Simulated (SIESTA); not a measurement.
**Hf2Zr3 in SIESTA: convergence with vacuum**

Hf2Zr3, a slab with vacuum:

```
Zr Hf
1.0
     3.21883    0.00000    0.00000
    -1.60942    2.78759    0.00000
     0.00000    0.00000   16.20020
Zr Hf
3 2
Cartesian
  0.0000 0.0000 3.0000
  0.0000 0.0000 8.1001
  0.0000 0.0000 13.2002
  0.0000 1.8584 5.5500
  0.0000 1.8584 10.6501
```

| Quantity | Value |
| --- | --- |
| Program | SIESTA 5.4.2 |
| Task | single point |
| Functional | PBE |
| Potentials or basis | PseudoDojo 0.4 standard (PBE files) |
| Basis | DZP (energy shift 0.003 Ry; two zetas on semicore shells) |
| Grid cutoff | 800 Ry |
| Energy shift | 0.003 Ry |
| k mesh | 8 × 8 × 1 |
| Occupations | fermi-dirac, width 0.05 eV |
| Spin | no spin polarisation |

These are the settings of the first run; the series varies vacuum, with any setting tied to it.

Hardware: 1 thread of Arm Neoverse V1, on a shared host.

**Question.** The values tried are 6, 8, 10, 12, 15, 20, loosest first. From which on does the largest force stay within 0.005 eV/Å of the tightest run that finished?

**Answer.** From 8 on.

| vacuum | energy less the tightest run, at zero smearing (meV/atom) | largest force (eV/Å) | SCF cycles | CPU time (s) | peak memory (GiB) |
| --- | --- | --- | --- | --- | --- |
| 6 | -22.83 | 0.699 | 16 | 220 | 0.67 |
| 8 | -0.87 | 0.719 | 16 | 210 | 0.67 |
| 10 | 0.00 | 0.715 | 20 | 250 | 0.68 |
| 12 | 0.00 | 0.715 | 16 | 210 | 0.67 |
| 15 | 0.00 | 0.715 | 17 | 220 | 0.68 |
| 20 | 0.00 | 0.715 | 16 | 220 | 0.72 |

Against the tightest run, the energy stays within 1 meV/atom from 8 on. The tightest run that finished is the yardstick and may itself not be fully converged.

 The run has no spin-orbit coupling, so splittings on Hf are missing.
